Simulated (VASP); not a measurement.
Input of a VASP 6.6.1 run:

Contents of INCAR:

```
  PREC = Accurate
  ENCUT = 520
  EDIFF = 1E-6
  ISMEAR = 0
  SIGMA = 0.05
  LREAL = F
  LASPH = T
  NELM = 100
  ALGO = Normal
  ISIF = 2
  LWAVE = F
  LCHARG = F
  GGA = PS
  NBANDS = 15
```

The input KPOINTS:

```
regular mesh
0
Gamma
  6 6 6
```

The input POSCAR:

```
CsI
1.0
    4.5667000000      0.0000000000      0.0000000000
    0.0000000000      4.5667000000      0.0000000000
    0.0000000000      0.0000000000      4.5667000000
Cs I
1 1
Direct
   -0.0656929511     -0.0656929511      0.0000000000
    0.5000000000      0.5000000000      0.5000000000
```

Potentials or basis: VASP PAW PBE potentials, release 64 (Cs_sv, I).

Run with:

```bash
$ cat potpaw_PBE.64/Cs_sv/POTCAR potpaw_PBE.64/I/POTCAR > POTCAR
$ mpirun -np 1 vasp_std > vasp.out
```

Question: Estimate the largest force.

Answer: 0.364 eV/Å.

Question: Estimate the pressure.

Answer: 0.2 GPa.

Question: What does it give for the band gap on the k mesh?

Answer: 3.77 eV, indirect (least direct gap 3.82 eV).

Forces in eV/Å, atoms in the order of the input:
```
Cs   0.257  0.257  0.000
I   -0.257 -0.257  0.000
```

Caveat: the PAW data sets were made with another functional, which shifts forces and pressure a little; spin-orbit coupling is left out, which moves the levels of the heavy elements. A k mesh can miss the band edges.

Run time: the PBEsol single point behind this (2 atoms in its input) took 29 s (wall time) on one MPI rank of AMD EPYC 9R45 (Zen 5). The host was shared with other jobs.
